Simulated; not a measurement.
# Cu3Pd (P4/mmm): convergence with smearing width

Aim: find how far smearing width must go before the results for Cu3Pd settle, at r2SCAN. This setting moves, with any that are tied to it; all else stays.

All numbers are computed with an electronic-structure code; they aren't measurements. Logs are shortened: lines on timing, memory, paths and dates and some standing lists are left out, and cuts for length are marked.

**1. Starting point**

Symmetry: P4/mmm, No. 123, tetragonal system. Conventional cell: a = 3.697 Å, b = 3.697 Å, c = 3.659 Å, α = 90.00°, β = 90.00°, γ = 90.00°. Pd (site symmetry 4/mmm) is surrounded by 12 Cu at 2.60 to 2.61 Å. Around Cu (site symmetry 4/mmm) lie 8 Cu at 2.60 Å and 4 Pd at 2.61 Å. Cu (site symmetry mmm) is surrounded by 4 Pd at 2.60 Å and 8 Cu at 2.60 to 2.61 Å.

**2. With smearing width 0.3 eV**

The input, input.yaml:

```yaml
crystal:
  lattice:
    - [3.697, 0.0, 0.0]
    - [0.0, 3.697, 0.0]
    - [0.0, 0.0, 3.659]
  atoms:
    - { symbol: Pd, position: [0.0, 0.0, 0.0] }
    - { symbol: Cu, position: [0.5, 0.5, 0.0] }
    - { symbol: Cu, position: [0.5, 0.0, 0.5] }
    - { symbol: Cu, position: [0.0, 0.5, 0.5] }
hamiltonian:
  xc: r2scan
  pseudopotentials: { kind: paw_fr }
magnetization:
  noncollinear: true
  spin_orbit: true
kpoints:
  mp_grid: { grid: [6, 6, 6] }
scf:
  occupations: { method: cold, width: 0.3 }
output:
  forces: true
  stress: true
  eigenvalues: true
```

Potentials or basis: built-in PAW.

On the command line:

```bash
> dft run input.yaml --threads 2 --pin off --max-ram 5632MiB --backend cpu --events-out ev --progress --plain --runs-dir out
```

Wall time 68 s (2 threads of Arm Neoverse V1, shared host); peak memory 0.83 GiB.

What came out:

- Free energy: -26867.5262 eV
- Pressure: -1.7 GPa
- Band gap on the k mesh: none (metal or under the smearing width)

**3. With smearing width 0.2 eV**

Changes to input.yaml since step 2:

```diff
@@ -19,3 +19,3 @@
 scf:
-  occupations: { method: cold, width: 0.3 }
+  occupations: { method: cold, width: 0.2 }
 output:
```

Potentials or basis: built-in PAW.

On the command line:

```bash
> dft run input.yaml --threads 2 --pin off --max-ram 5632MiB --backend cpu --events-out ev --progress --plain --runs-dir out
```

Run time: 68 s. Hardware: 2 threads of Arm Neoverse V1, shared host; peak memory 0.83 GiB.

Results:

| Item | Value |
| --- | --- |
| Free energy | -26867.5318 eV |
| Pressure | -1.7 GPa |
| Band gap on the k mesh | none (metal or under the smearing width) |

**4. With smearing width 0.15 eV**

Changes to input.yaml since step 3:

```diff
@@ -19,3 +19,3 @@
 scf:
-  occupations: { method: cold, width: 0.2 }
+  occupations: { method: cold, width: 0.15 }
 output:
```

On the command line:

```bash
> dft run input.yaml --threads 2 --pin off --max-ram 5632MiB --backend cpu --events-out ev --progress --plain --runs-dir out
```

It took 67 s on 2 threads of Arm Neoverse V1, shared host; peak memory 0.83 GiB.

Results:

```yaml
Free_energy: -26867.5300 eV
Pressure: -1.7 GPa
Band_gap_on_the_k_mesh: none (metal or under the smearing width)
```

**5. With smearing width 0.1 eV**

Changes to input.yaml since step 4:

```diff
@@ -19,3 +19,3 @@
 scf:
-  occupations: { method: cold, width: 0.15 }
+  occupations: { method: cold, width: 0.1 }
 output:
```

On the command line:

```bash
> dft run input.yaml --threads 2 --pin off --max-ram 5632MiB --backend cpu --events-out ev --progress --plain --runs-dir out
```

Wall time 67 s (2 threads of Arm Neoverse V1, shared host); peak memory 0.83 GiB.

Results:

```yaml
Free_energy: -26867.5272 eV
Pressure: -1.8 GPa
Band_gap_on_the_k_mesh: none (metal or under the smearing width)
```

**6. With smearing width 0.05 eV**

Changes to input.yaml since step 5:

```diff
@@ -19,3 +19,3 @@
 scf:
-  occupations: { method: cold, width: 0.1 }
+  occupations: { method: cold, width: 0.05 }
 output:
```

Potentials or basis: built-in PAW.

On the command line:

```bash
> dft run input.yaml --threads 2 --pin off --max-ram 5632MiB --backend cpu --events-out ev --progress --plain --runs-dir out
```

Wall time 66 s (2 threads of Arm Neoverse V1, shared host); peak memory 0.83 GiB.

Results (log left out):

- Free energy: -26867.5253 eV
- Pressure: -1.9 GPa
- Band gap on the k mesh: none (metal or under the smearing width)

**7. With smearing width 0.025 eV**

Changes to input.yaml since step 6:

```diff
@@ -19,3 +19,3 @@
 scf:
-  occupations: { method: cold, width: 0.05 }
+  occupations: { method: cold, width: 0.025 }
 output:
```

On the command line:

```bash
> dft run input.yaml --threads 2 --pin off --max-ram 5632MiB --backend cpu --events-out ev --progress --plain --runs-dir out
```

It took 77 s on 2 threads of Arm Neoverse V1, shared host; peak memory 0.83 GiB.

Results (log left out):

```yaml
Free_energy: -26867.5250 eV
Pressure: -1.8 GPa
Band_gap_on_the_k_mesh: none (metal or under the smearing width)
```

**8. With smearing width 0.01 eV**

Changes to input.yaml since step 7:

```diff
@@ -19,3 +19,3 @@
 scf:
-  occupations: { method: cold, width: 0.025 }
+  occupations: { method: cold, width: 0.01 }
 output:
```

On the command line:

```bash
> dft run input.yaml --threads 2 --pin off --max-ram 5632MiB --backend cpu --events-out ev --progress --plain --runs-dir out
```

It took 67 s on 2 threads of Arm Neoverse V1, shared host; peak memory 0.83 GiB.

Results (log left out):

```
Free energy            : -26867.5248 eV
Pressure               : -1.8 GPa
Band gap on the k mesh : none (metal or under the smearing width)
```

**9. With smearing width 0.005 eV**

Changes to input.yaml since step 8:

```diff
@@ -19,3 +19,3 @@
 scf:
-  occupations: { method: cold, width: 0.01 }
+  occupations: { method: cold, width: 0.005 }
 output:
```

Potentials or basis: built-in PAW.

On the command line:

```bash
> dft run input.yaml --threads 2 --pin off --max-ram 5632MiB --backend cpu --events-out ev --progress --plain --runs-dir out
```

The log of the run:

```text
Warning: RAYON_NUM_THREADS=2 ignored (pool sized by the plan → 2); use --threads N
Engine: dft, aarch64-unknown-linux-gnu
Pseudopotentials: kind: paw_fr
Pseudopotential: Pd, paw_fr, valence charge 18, recommended cutoff 500 eV (meta_gga), Pd.paw#standard-fr
Pseudopotential: Cu, paw_fr, valence charge 19, recommended cutoff 500 eV (meta_gga), Cu.paw#standard-fr
Functional definition: r2SCAN
  parameter k0 = 0.174
  parameter k1 = 0.065
  parameter a1 = 4.9479
  exchange = r2scan_x(k0 = k0, k1 = k1, a1 = a1)
  correlation = r2scan_c
non-collinear run that drives no moment, with spin-orbit: no starting moment large enough to seed its density (crystal.atoms[].spin), no starting occupations that ask for one, no magnetisation constraint and no magnetic field, so the semilocal B_xc is pinned to zero
Crystal: 4 atoms, lattice volume = 50.011 Å³
Basis set: ecut = 500 eV, 1285 PW (Γ), exchange–correlation on 108×108×108 points (64 copies of the dense FFT grid, shifted against one another)
Bands: 90, of which v1, the nominal top of the filled ones, is band 75 counted from 1 (74 counted from 0)
Symmetry: 16 space group operations + 16 with time reversal
Magnetic group: BNS 123.340 (UNI 1000), of the structure as read, at distance tolerance 3.7e-5 Å
k-points: 40 of 216
Projection manifold: j_resolved (fully-relativistic pseudo-atomic orbitals)
Non-local potential: Pd, projectors of the file, l = 0: 2, l = 1: 4, l = 2: 4, l = 3: 2
Non-local potential: Cu, projectors of the file, l = 0: 3, l = 1: 4, l = 2: 6, l = 3: 2
[... 43 lines left out ...]
  E_band       = -1288.074157
  E_kinetic    = 1415.781843
  E_local      = -14033.457442  (includes V_loc(G=0)·N_el)
  E_nonlocal   = 1406.206209
  E_hartree    = 6157.379815
  E_xc         = -411.325463
  E_vxc        = -605.904160  (∫ρ·V_xc dr)
  E_paw        = -8797.865990  (= ΣΔE_a)
  E_vpaw       = -1829.407514  (= ΣTr[D̂ρ^β])
  E_aug_tail   = 0.000468  (compensation charges beyond the density's cutoff)
  E_vtau       = 43.934933  (kinetic-family band-sum trace: ∫τ·v_τ [+ j·A + Jᵃ·Aᵃ] dr)
  E_ewald      = -12602.887620
  E_core_change = -1.356525  (= ΣΔE_core)
  E_smearing   = -0.000026  (= −TS)
  E_closure    = -0.000000  (closes the sum)
  Σ components = -26867.524731   (vs F -26867.524731, Δ=0.00e0)
--- Forces (eV/Å), atoms counted from 1 ---
  atom   1  Pd     0.00000000     0.00000000     0.00000000
  atom   2  Cu     0.00000000     0.00000000     0.00000000
  atom   3  Cu     0.00000000    -0.00000000     0.00000000
  atom   4  Cu    -0.00000000    -0.00000000     0.00000000
  max |Σ_I F_I| component: 3.16e-28 eV/Å
--- Stress (GPa, compression-positive) ---
       -1.973109       0.000000       0.000000
        0.000000      -1.973109       0.000000
        0.000000       0.000000      -1.550117
  P = ⅓ Tr σ = -1.8321 GPa (-18.321 kbar)
--- Band table (eV; the first three rows and the last of 40) ---
  k-point 0: bands = ["-98.6150", "-98.6150", "-98.5771", "-98.5771", "-98.5711", "-98.5711", "-69.1924", "-69.1924", "-56.2030", "-56.2030", "-56.1703", "-56.1703", "-56.1431", "-56.1431", "-53.6437", "-53.6437", "-53.6099", "-53.6099", "-53.6000", "-53.6000", "-53.5725", "-53.5725", "-53.5557", "-53.5557", "-53.5540", "-53.5540", "-37.1478", "-37.1478", "-32.7539", "-32.7539", "-32.7527", "-32.7527", "8.5140", "8.5140", "12.0478", "12.0478", "12.0555", "12.0555", "12.8000", "12.8000", "12.8056", "12.8056", "12.8524", "12.8524", "12.9663", "12.9663", "14.5247", "14.5247", "14.5574", "14.5574", "14.7484", "14.7484", "15.5167", "15.5167", "15.5563", "15.5563", "15.9909", "15.9909", "16.0878", "16.0878", "16.1533", "16.1533", "16.1596", "16.1596", "16.4767", "16.4767", "16.4832", "16.4832", "16.8756", "16.8756", "16.9205", "16.9205", "17.0463", "17.0463", "19.5103", "19.5103", "19.5945", "19.5945", "19.7902", "19.7902", "25.9909", "25.9909", "26.0852", "26.0852", "26.3236", "26.3236", "30.0514", "30.0514", "30.1126", "30.1126"]
  k-point 1: bands = ["-98.6148", "-98.6148", "-98.5772", "-98.5772", "-98.5711", "-98.5711", "-69.1923", "-69.1923", "-56.2018", "-56.2018", "-56.1703", "-56.1703", "-56.1443", "-56.1443", "-53.6410", "-53.6410", "-53.6081", "-53.6081", "-53.6012", "-53.6012", "-53.5742", "-53.5742", "-53.5574", "-53.5574", "-53.5542", "-53.5542", "-37.1484", "-37.1484", "-32.7546", "-32.7546", "-32.7538", "-32.7538", "8.8686", "8.8686", "12.1928", "12.1928", "12.2085", "12.2085", "12.9053", "12.9053", "12.9195", "12.9195", "12.9672", "12.9672", "13.0712", "13.0712", "14.4980", "14.4980", "14.6084", "14.6084", "14.7832", "14.7832", "15.4675", "15.4675", "15.5495", "15.5495", "15.7559", "15.7559", "15.7725", "15.7725", "15.9104", "15.9104", "16.1229", "16.1229", "16.3119", "16.3119", "16.3435", "16.3435", "16.4220", "16.4220", "16.5695", "16.5695", "16.9015", "16.9015", "18.2659", "18.2659", "20.5053", "20.5053", "20.5815", "20.5815", "26.0523", "26.0523", "26.0537", "26.0537", "28.4429", "28.4429", "29.4610", "29.4610", "29.5396", "29.5396"]
  k-point 2: bands = ["-98.6144", "-98.6144", "-98.5776", "-98.5776", "-98.5711", "-98.5711", "-69.1922", "-69.1922", "-56.1994", "-56.1994", "-56.1703", "-56.1703", "-56.1468", "-56.1468", "-53.6343", "-53.6343", "-53.6048", "-53.6048", "-53.6036", "-53.6036", "-53.5786", "-53.5786", "-53.5607", "-53.5607", "-53.5546", "-53.5546", "-37.1496", "-37.1496", "-32.7582", "-32.7582", "-32.7538", "-32.7538", "9.8769", "9.8769", "12.2308", "12.2308", "12.5844", "12.5844", "13.1805", "13.1805", "13.2483", "13.2483", "13.3117", "13.3117", "13.3884", "13.3884", "14.2279", "14.2279", "14.8204", "14.8204", "14.8692", "14.8692", "14.9103", "14.9103", "15.0302", "15.0302", "15.2708", "15.2708", "15.5974", "15.5974", "15.6512", "15.6512", "15.6875", "15.6875", "15.8456", "15.8456", "15.9456", "15.9456", "16.1429", "16.1429", "16.2118", "16.2118", "16.3599", "16.3599", "16.8787", "16.8787", "22.4479", "22.4479", "22.5332", "22.5332", "25.9726", "25.9726", "26.2082", "26.2082", "27.2977", "27.2977", "27.3704", "27.3704", "28.4215", "28.4215"]
  k-point 39: bands = ["-98.6143", "-98.6143", "-98.5744", "-98.5744", "-98.5744", "-98.5744", "-69.1916", "-69.1916", "-56.1985", "-56.1985", "-56.1600", "-56.1600", "-56.1595", "-56.1595", "-53.6393", "-53.6393", "-53.6125", "-53.6125", "-53.5962", "-53.5962", "-53.5839", "-53.5839", "-53.5587", "-53.5587", "-53.5471", "-53.5471", "-37.1522", "-37.1522", "-32.7606", "-32.7606", "-32.7603", "-32.7603", "11.9124", "11.9124", "11.9167", "11.9167", "11.9667", "11.9667", "13.0223", "13.0223", "14.2975", "14.2975", "14.3420", "14.3420", "14.4771", "14.4771", "14.4894", "14.4894", "14.6423", "14.6423", "14.6650", "14.6650", "14.6903", "14.6903", "14.7552", "14.7552", "15.9680", "15.9680", "16.0409", "16.0409", "16.0472", "16.0472", "16.3700", "16.3700", "16.4385", "16.4385", "16.4409", "16.4409", "16.5837", "16.5837", "16.5988", "16.5988", "16.6378", "16.6378", "17.2005", "17.2005", "17.3704", "17.3704", "17.3894", "17.3894", "22.5340", "22.5340", "22.5678", "22.5678", "22.6567", "22.6567", "23.2901", "23.2901", "37.6756", "37.6756"]
```

It took 73 s on 2 threads of Arm Neoverse V1, shared host; peak memory 0.83 GiB.

What came out:

```
Free energy            : -26867.5247 eV
Pressure               : -1.8 GPa
Band gap on the k mesh : none (metal or under the smearing width)
```

**10. Summary**

```tsv
smearing width	energy less the tightest run, at zero smearing (meV/atom)	pressure (GPa)	SCF cycles	CPU time (s)	peak memory (GiB)
0.3 eV	-4.14	-1.66	13	130	0.83
0.2 eV	-1.45	-1.68	13	130	0.83
0.15 eV	-0.68	-1.72	13	130	0.83
0.1 eV	-0.19	-1.78	13	130	0.83
0.05 eV	-0.08	-1.85	13	130	0.83
0.025 eV	-0.03	-1.84	15	150	0.83
0.01 eV	0.00	-1.84	13	130	0.83
0.005 eV	0.00	-1.83	15	140	0.83
```

Against the tightest run, the energy stays within 1 meV/atom from 0.15 eV on; the pressure stays within 0.1 GPa from 0.1 eV on. Narrower smearing needs a denser k mesh, so at a fixed mesh the narrowest width isn't the most accurate. The tightest run that finished is the yardstick and may itself not be fully converged.

Caveats: the PAW data sets come from PBE, with cores solved anew for the run's functional, which leaves a small shift of forces and pressure.
